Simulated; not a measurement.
# Does relaxation matter for the field gradients of LuPO₄?

Start: an entry of the Crystallography Open Database (COD) (listed for 573 K), taken as it stands.

```cif
data_LuPO4
_symmetry_space_group_name_H-M 'I4_1/amd:1'
_symmetry_Int_Tables_number 141
_cell_length_a 6.7989
_cell_length_b 6.7989
_cell_length_c 5.9664
_cell_angle_alpha 90.000
_cell_angle_beta 90.000
_cell_angle_gamma 90.000
loop_
_atom_site_label
_atom_site_type_symbol
_atom_site_symmetry_multiplicity
_atom_site_Wyckoff_symbol
_atom_site_fract_x
_atom_site_fract_y
_atom_site_fract_z
Lu Lu 4 a 0.0000 0.5000 0.2500
P P 4 b 0.0000 0.0000 0.5000
O O 16 h 0.0000 0.1785 0.3432
```

One atom of each set is listed; the run and its k-mesh use a cell of 12 atoms with edges of 5.66, 5.66, 5.66 Å.

The numbers come from a DFT calculation (PBE, plane waves and PAW, scalar-relativistic, 420 eV cutoff, Γ-centred 5×5×5 k-points, Fermi–Dirac smearing 0.02 eV).

The largest force at the start is 0.98 eV/Å. Relaxing the ions at fixed cell moves them by 0.037 Å at most (atom 10, O) and 0.030 Å rms. End positions:

Lu (0.0000, 0.5000, 0.2500)
P (0.0000, 0.0000, 0.5000)
O (0.0000, 0.1775, 0.3371)

```
site  moved (Å)                  first shell before                   first shell after  V_zz before (10²¹ V/m²)  η before
  Lu      0.000                  8 O at 2.26–2.38 Å                  8 O at 2.25–2.35 Å                    -0.42      0.00
   P      0.000                       4 O at 1.53 Å                       4 O at 1.55 Å                    -0.19      0.00
   O      0.037  1 P at 1.53 Å, 2 Lu at 2.26–2.38 Å  1 P at 1.55 Å, 2 Lu at 2.25–2.35 Å                     8.79      0.31
```

(1) What are V_zz and η after the relaxation?

Results:

(1) 

```csv
site,V_zz after,η after,change of V_zz
Lu,-3.07,0.00,-2.65
P,-0.61,0.00,-0.42
O,9.24,0.21,+0.45
```

The largest change of V_zz is on Lu, from -0.42 to -3.07. In per cent, |V_zz| changes by +5 on O (all sites that start above 0.5).

Without spin–orbit coupling the gradients at and beside Lu can be off by some per cent, at some sites by more.
Before: At this cell the PBE pressure is 6 GPa, so with PBE the cell would grow if it were relaxed.

Run times: of two timed runs behind this (inputs of 12 atoms), the shorter took 18 s of wall time and the longer 50 s, on one thread of Arm Neoverse V2. Launch command: `dft run input.yaml --threads 1 --pin off --max-ram 2560MiB --backend cpu --events-out ev --progress --plain --runs-dir out`. The hosts were shared with other jobs. The program was a development build.
